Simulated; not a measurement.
**BaF2 (Fm-3m), a vibration from a frozen displacement**

The calculation used an electronic-structure code, DFT PBE, scalar-relativistic, plane waves, PAW. The runs took a 420 eV cutoff, a Γ-centred 6×6×6 mesh and Gaussian smearing (0.05 eV). Spin–orbit coupling is left out, which matters for the heavy elements here. No spin polarisation. Energies are free energies at this smearing, counted from the undisturbed cell; pressure is positive in compression.

Zero of the scan (as given, not relaxed at this level; it stands at 1.3 GPa):

```
Ba F
1.0
     0.00000    3.10005    3.10005
     3.10005    0.00000    3.10005
     3.10005    3.10005    0.00000
Ba F
1 2
Direct
  0.00000 0.00000 0.00000
  0.25000 0.25000 0.25000
  0.75000 0.75000 0.75000
```

Every Ba atom is moved by x along the Cartesian unit vector (0.577, -0.577, -0.577); the cell and all other atoms stay fixed. The cell's volume is 59.58 Å³; the moved atoms weigh 137.327 u together and the others 37.997 u. Some rows repeat others by symmetry and weren't run.

```csv
x (Å),ΔE (meV/cell),total force on the moved atoms along the move (eV/Å),pressure (GPa)
-0.1000,16.94,0.3435,1.4933
-0.0875,12.93,0.2986,1.4411
-0.0750,9.47,0.2544,1.3959
-0.0625,6.56,0.2111,1.3577
-0.0500,4.19,0.1682,1.3267
-0.0375,2.35,0.1257,1.3020
-0.0250,1.05,0.0837,1.2847
-0.0125,0.26,0.0417,1.2747
0.0000,0.00,0.0000,1.2711
0.0125,0.26,-0.0417,1.2747
0.0250,1.05,-0.0837,1.2847
0.0375,2.35,-0.1257,1.3020
0.0500,4.19,-0.1682,1.3267
0.0625,6.56,-0.2111,1.3577
0.0750,9.47,-0.2544,1.3959
0.0875,12.93,-0.2986,1.4411
0.1000,16.94,-0.3435,1.4933
```

Problem. What frequency belongs to this motion?

Solution. The force constant is k = −dF/dx = 3.339 eV/Å², from the parabola through x = -0.0125, 0 and 0.0125. In every cell the moved atoms swing against the rest, so the mass is μ = m₁m₂/(m₁ + m₂) = 29.762 u, and ν̃ = 521.5 cm⁻¹ × √(|k|/μ) = 175 cm⁻¹, at this cell's pressure of 1.3 GPa. To first order in x, and within 1 %, the force on every atom lies along the move and, within each of the two groups, in proportion to the atom's mass, so this is itself a mode at the zone centre of this cell, taken without macroscopic field (the transverse frequency in a polar insulator).

Problem. How far does the harmonic law reach?

Solution. At x = -0.100 Å, kx²/2 = 16.70 meV against the computed 16.94 meV (+1.4 %): the well is still close to harmonic there.

Timing: 9 of the runs behind this (PBE single point; inputs of 3 atoms) took 1.3 to 3.6 s of wall time each (median 2.8 s), on one thread of Arm Neoverse V1 or Intel Xeon Platinum 8259CL (Skylake/Cascade Lake). Launch command: `dft run input.yaml --threads 1 --pin off --max-ram 2560MiB --backend cpu --events-out ev --progress --plain --runs-dir out`. The hosts were shared with other jobs. The program was a development build.
